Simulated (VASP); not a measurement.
A run of VASP 6.6.1 is set up as follows.

INCAR

```
PREC     = Accurate       # precision mode
ENCUT    = 520            # plane-wave cutoff, eV
EDIFF    = 1E-6           # SCF threshold, eV
ISMEAR   = -1             # smearing method
SIGMA    = 0.02           # smearing width, eV
LREAL    = Auto         
LASPH    = True           # aspherical terms in the spheres
NELM     = 100            # most SCF steps
ALGO     = Fast           # electronic algorithm
ISIF     = 2              # what is computed and relaxed
LWAVE    = False          # write WAVECAR
LCHARG   = True           # write CHGCAR
GGA      = PE             # functional
LELF     = True           # ELF
LVHAR    = True         
NBANDS   = 38             # bands
```

Contents of KPOINTS:

```
regular mesh
0
Gamma
  4 4 5
```

POSCAR

```
H4CN2O
1.0
    5.5780000000      0.0000000000      0.0000000000
    0.0000000000      5.5780000000      0.0000000000
    0.0000000000      0.0000000000      4.6860000000
H C N O
8 2 4 2
Direct
    0.2596666874      0.7596666874      0.2843868736
    0.7596666874      0.7403333126      0.7156131264
    0.7403333126      0.2403333126      0.2843868736
    0.2403333126      0.2596666874      0.7156131264
    0.1438314576      0.6438314576      0.9625862600
    0.6438314576      0.8561685424      0.0374137400
    0.8561685424      0.3561685424      0.9625862600
    0.3561685424      0.1438314576      0.0374137400
    0.0000000000      0.5000000000      0.3298991444
    0.5000000000      0.0000000000      0.6701008556
    0.1460319907      0.6460319907      0.1801429832
    0.6460319907      0.8539680093      0.8198570168
    0.8539680093      0.3539680093      0.1801429832
    0.3539680093      0.1460319907      0.8198570168
    0.0000000000      0.5000000000      0.6015264419
    0.5000000000      0.0000000000      0.3984735581
```

Potentials or basis: VASP PAW PBE potentials, release 64 (H, C, N, O).

The run is started by

```sh
$ cat potpaw_PBE.64/H/POTCAR potpaw_PBE.64/C/POTCAR potpaw_PBE.64/N/POTCAR potpaw_PBE.64/O/POTCAR > POTCAR
$ mpirun -np 1 vasp_std > vasp.out
```

Estimate the largest force.

0.302 eV/Å.

Predict the pressure.

1.0 GPa.

Estimate the band gap on the k mesh.

5.12 eV, direct.

Forces on the atoms (eV/Å):
```
H   -0.016 -0.016 -0.023
H   -0.016  0.016  0.023
H    0.016  0.016 -0.023
H    0.016 -0.016  0.023
H    0.000  0.000  0.029
H    0.000  0.000 -0.029
H    0.000  0.000  0.029
H    0.000  0.000 -0.029
C    0.000  0.000 -0.249
C    0.000  0.000  0.249
N    0.037  0.037 -0.027
N    0.037 -0.037  0.027
N   -0.037 -0.037 -0.027
N   -0.037  0.037  0.027
O    0.000  0.000  0.302
O    0.000  0.000 -0.302
```

Caveat: an odd mesh through Γ misses points on the zone boundary, where band edges often lie.

Cost: the PBE single point behind this (16 atoms in its input) took 2.1 min (wall time) on one MPI rank of AMD EPYC 7R13 (Zen 3). The host was shared with other jobs, which can slow a run.
